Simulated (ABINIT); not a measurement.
In2Au:

```xyz
3
Lattice="0.0000 3.2510 3.2510 3.2510 0.0000 3.2510 3.2510 3.2510 0.0000" Properties=species:S:1:pos:R:3 pbc="T T T"
Au    0.0000    0.0000    0.0000
In    4.8765    4.8765    4.8765
In    1.6255    1.6255    1.6255
```

Base run:

* Program: ABINIT 10.8.3 (patched build)
* Functional: PBEsol
* Potentials or basis: JTH PAW PBE v2.0
* Cutoff: 599 eV
* k mesh: 9 × 9 × 9
* Occupations: fermi-dirac, width 0.05 eV
* Spin: no spin polarisation

Its results: band gap on the k mesh none (metal or under the smearing width); pressure 1.3 GPa.

Problem. The run is repeated on the same cell with these changes: k mesh from 9 × 9 × 9 to 3 × 3 × 3. What comes out?

Solution. Band gap on the k mesh none (metal or under the smearing width); pressure 0.8 GPa.

Caveats: some runs use coarse meshes; the PAW data sets were made with another functional, which shifts forces and pressure a little.

Cost: of two timed runs behind this (PBEsol single point; inputs of 3 atoms), the shorter took 37 s of wall time and the longer 3.8 min, on one thread of Arm Neoverse V1. Launch command: `abinit run.abi > log 2>&1`. The hosts were shared, so the times are rough.
